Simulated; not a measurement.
**How far is PAW off for CdAu?**

```
Cd Au
1.0
     3.34000    0.00000    0.00000
     0.00000    3.34000    0.00000
     0.00000    0.00000    3.34000
Cd Au
1 1
Direct
  0.50000 0.50000 0.50000
  0.00000 0.00000 0.00000
```

Atoms are numbered in the order listed.

The structure is an experimental refinement, used without relaxation. It was measured hot, at 673 K.

Spin–orbit coupling is left out, though it moves levels of the heavy atoms by tenths of an eV or more.

Levels of theory: DFT, PBE, PAW with the program's default frozen-core files, scalar-relativistic; DFT, PBE, all-electron LAPW, scalar-relativistic.

For PAW: a Γ-centred 10×10×10 k mesh, Fermi–Dirac smearing of 0.03 eV, cutoff 420 eV, no spin polarisation. LAPW targets a basis error of 0.5 meV/atom. The runs share mesh, smearing and spin set-up. Plane-wave (PAW) pressures include the program's estimate of the Pulay term.

Stress and pressure are positive in compression.

Levels count from the Fermi level.

PAW results:

```csv
quantity,PAW
pressure (GPa),4.37
highest filled level at R (eV),-3.217
lowest empty level at R (eV),1.890
highest filled level at M (eV),-1.608
lowest empty level at M (eV),0.406
```

(1) What does all-electron LAPW give for the same quantities?

Answers

(1) 
```csv
quantity,LAPW
pressure (GPa),4.35
highest filled level at R (eV),-3.216
lowest empty level at R (eV),1.886
highest filled level at M (eV),-1.608
lowest empty level at M (eV),0.404
```

Run times: of two timed runs behind this (inputs of 2 atoms), the shorter took 8.3 s of wall time and the longer 8.8 s, on one thread (processor not recorded). The program was a development build.
